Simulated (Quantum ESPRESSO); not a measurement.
# PbI2 under changes of volume

One of the cells (41.788 Å³/atom); the others are scaled copies at fixed shape and fractional positions:

```
Pb I
1.0
     4.55500    0.00000    0.00000
    -2.27750    3.94475    0.00000
     0.00000    0.00000    6.97700
Pb I
1 2
Direct
  0.00000 0.00000 0.00000
  0.66667 0.33333 0.73500
  0.33333 0.66667 0.26500
```

* Program: Quantum ESPRESSO 7.5
* Functional: PBEsol
* Potentials or basis: GBRV 1.5 PBEsol
* Cutoff: 612 eV
* Density cutoff: 4898 eV
* k mesh: 7 × 7 × 4
* Occupations: fermi-dirac, width 0.05 eV
* Spin: no spin polarisation

| volume (Å³/atom) | energy over the lowest point (meV/atom) | pressure (GPa) | gap on the mesh (eV) |
| --- | --- | --- | --- |
| 39.281 | 14.67 | 2.0 | 2.05 |
| 40.117 | 6.32 | 1.2 | 2.07 |
| 40.953 | 1.56 | 0.6 | 2.10 |
| 41.788 | 0.00 | 0.0 | 2.12 |
| 42.624 | 1.30 | -0.5 | 2.14 |
| 43.460 | 5.16 | -1.0 | 2.15 |
| 44.296 | ? | ? | ? |

Question: What does the run at 44.296 Å³/atom give?

Answer: Energy over the lowest point 11.30 meV/atom; pressure -1.4 GPa; gap on the mesh 2.17 eV.

Worked out: A Birch-Murnaghan fit of order 3 (a polynomial in V^(-2/3)) to the other rows has its minimum at 41.81 Å³/atom with B0 = V·E''(V) = 27 GPa and B' = 4.6 at fixed shape and positions, which overstates the stiffness. It gives 11.31 meV/atom at 44.296 Å³/atom, against the run's 11.30, and -dE/dV = -1.4 GPa, against -1.4. A straight line through the other rows of the gap, of slope 1.03 eV per unit of ln V (its deformation potential), extrapolates to 2.18 eV, against the run's 2.17.

Energies are extrapolated to zero smearing.

Caveats: spin-orbit coupling is left out, which as a rule narrows the gap of such compounds by several tenths of an eV; an odd mesh through Γ misses points on the zone boundary, where band edges often lie; this functional lacks dispersion, which binds the layers, so the pressure and a relaxed spacing across them are unreliable.

Cost: 7 timed runs behind this (PBEsol single point; inputs of 3 atoms) took 27 to 30 s of wall time each (median 28 s), on 2 MPI ranks of Arm Neoverse V2. Launch command: `OMP_NUM_THREADS=1 mpirun -n 2 pw.x -nk 2 -in pw.in > pw.out`. The hosts were shared with other jobs.
